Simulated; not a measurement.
Input of a run:

File input.yaml:

```yaml
crystal:
  lattice:
    - [3.59735, -2.2073, 0.0]
    - [3.59735, 2.2073, 0.0]
    - [-0.0033627501, 0.0, 5.0702988849]
  atoms:
    - { symbol: Au, position: [0.0, 0.0, 0.0] }
    - { symbol: Te, position: [0.31065, 0.31065, 0.71167] }
    - { symbol: Te, position: [0.68935, 0.68935, 0.28833] }
hamiltonian:
  xc: blyp
  pseudopotentials: { kind: paw }
kpoints:
  mp_grid: { grid: [7, 7, 5] }
  band_path:
    path:
      - [[0.0, 0.0, 0.0], [0.4999584535, 0.4999584535, -0.911707368], [0.0861297659, 0.0861297659, -1.3225605411], [0.5, 0.5, -0.5], [0.6559651952, 0.3440348048, -0.5]]
      - [[0.3440348048, -0.3440348048, 0.5], [0.0, 0.0, 0.5], [0.9137871411, 0.9137871411, 0.4991458052], [0.9138702341, 0.9138702341, 0.3225605411]]
      - [[0.0862128589, -0.9137871411, -0.4991458052], [0.5000415465, -0.4999584535, -0.088292632], [0.5, -0.5, 0.0], [0.0, 0.0, 0.0], [0.5, 0.0, -0.5]]
      - [[0.5, 0.0, 0.0], [0.0, 0.0, 0.0]]
    npoints: 14
scf:
  occupations: { method: fermi_dirac, width: 0.05 }
  n_extra_bands: 7
output:
  forces: true
  stress: true
  eigenvalues: true
  fatbands: false
```

Potentials or basis: built-in PAW.

The run is started by

```sh
$ dft run input.yaml --threads 2 --pin off --max-ram 5632MiB --backend cpu --events-out ev --progress --plain --runs-dir out
```

**Question.** Predict the largest force.

**Answer.** 0.434 eV/Å.

**Question.** Estimate the pressure.

**Answer.** 7.0 GPa.

Stress tensor (GPa, compression positive):
```
 9.00  0.00 -1.50
 0.00  4.61  0.00
-1.50  0.00  7.28
```

Caveat: spin-orbit coupling is left out, which moves the levels of the heavy elements; the PAW data sets come from PBE, with cores solved anew for the run's functional, which leaves a small shift of forces and pressure.

Run time: the BLYP band structure behind this (3 atoms in its input) took 11 s (wall time) on 2 threads of Arm Neoverse V1, with a peak memory of 0.47 GiB. The host was shared, so the time is rough. The program was a development build.
